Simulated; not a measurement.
Na: the effect of target pressure

The system is Na.

```
Na
1.0
    -2.14100    2.14100    2.14100
     2.14100   -2.14100    2.14100
     2.14100    2.14100   -2.14100
Na
1
Direct
  0.00000 0.00000 0.00000
```

Alike in all runs:

```yaml
Program: an electronic-structure code
Task: relaxation of cell and atoms
Functional: PBEsol
Potentials_or_basis: built-in PAW
Cutoff: "420 eV (not typed: the program's choice for these potentials)"
k_mesh: 9 × 9 × 9
Occupations: fermi-dirac, width 0.05 eV
Spin: no spin polarisation
```

Each run relaxes the cell or the atoms first.

Task: One run gave: relaxed volume 15.98 Å³/atom. Which target pressure did it use?
A. 0 GPa
B. 5 GPa
C. 2 GPa
D. 30 GPa
E. 10 GPa

Result: D.

| target pressure | relaxed volume (Å³/atom) |
| --- | --- |
| 0 GPa | 36.23 |
| 2 GPa | 30.23 |
| 5 GPa | 25.83 |
| 10 GPa | 21.97 |
| 20 GPa | 18.10 |
| 30 GPa | 15.98 |

Caveats: the plane-wave basis is chosen anew once the cell has moved, so the energies of steps on either side of that aren't comparable; the PAW data sets come from PBE, with cores solved anew for the run's functional, which leaves a small shift of forces and pressure; the volume moved by over 15 % (some runs).

Runs at the PBE level aren't shown here.

Timing: 6 timed runs behind this (PBEsol cell relaxation) needed 2.1 to 3.7 s of wall time each (median 3 s), on 2 threads of Arm Neoverse V2. Launch command: `dft run input.yaml --threads 2 --pin off --max-ram 5632MiB --backend cpu --events-out ev --progress --plain --runs-dir out`. The hosts were shared, and the program was a development build.
